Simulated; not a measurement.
A run of the program is set up as follows.

The input input.yaml:

```yaml
crystal:
  lattice:
    - [3.82, 0.0, 0.0]
    - [-1.91, 3.3082170425, 0.0]
    - [0.0, 0.0, 6.19]
  atoms:
    - { symbol: Br, position: [0.6666666667, 0.3333333333, 0.75] }
    - { symbol: Br, position: [0.3333333333, 0.6666666667, 0.25] }
    - { symbol: Mn, position: [0.0, 0.0, 0.0], spin: 4.0 }
hamiltonian:
  xc: pbesol
  pseudopotentials: { kind: paw }
magnetization:
  spin_polarized: true
kpoints:
  mp_grid: { grid: [8, 8, 5] }
scf:
  occupations: { method: fermi_dirac, width: 0.05 }
output:
  forces: true
  stress: true
  eigenvalues: true
  write_density: true
  write_potential: true
  elf: true
  volumetric_format: npy
```

Potentials or basis: built-in PAW.

Launch:

```console
$ dft run input.yaml --threads 2 --pin off --max-ram 5632MiB --backend cpu --events-out ev --progress --plain --runs-dir out
```

Problem. Estimate the band gap on the k mesh.

Solution. 1.36 eV, indirect (least direct gap 1.43 eV).

Problem. What does it give for the largest force?

Solution. 0.399 eV/Å.

Problem. What does it give for the pressure?

Solution. -1.4 GPa.

Stress tensor (GPa, compression positive):
```
-1.35  0.00  0.00
 0.00 -1.35  0.00
 0.00  0.00 -1.53
```

Caveat: odd divisions of the mesh miss points on the zone boundary, where band edges often lie, so the gap on the mesh can be too wide; the cell's inner coordinates are idealised or old, which leaves forces on the atoms; this functional lacks dispersion, which binds the layers, so the pressure and a relaxed spacing across them are unreliable; the PAW data sets come from PBE, with cores solved anew for the run's functional, which leaves a small shift of forces and pressure. A k mesh can miss the band edges.
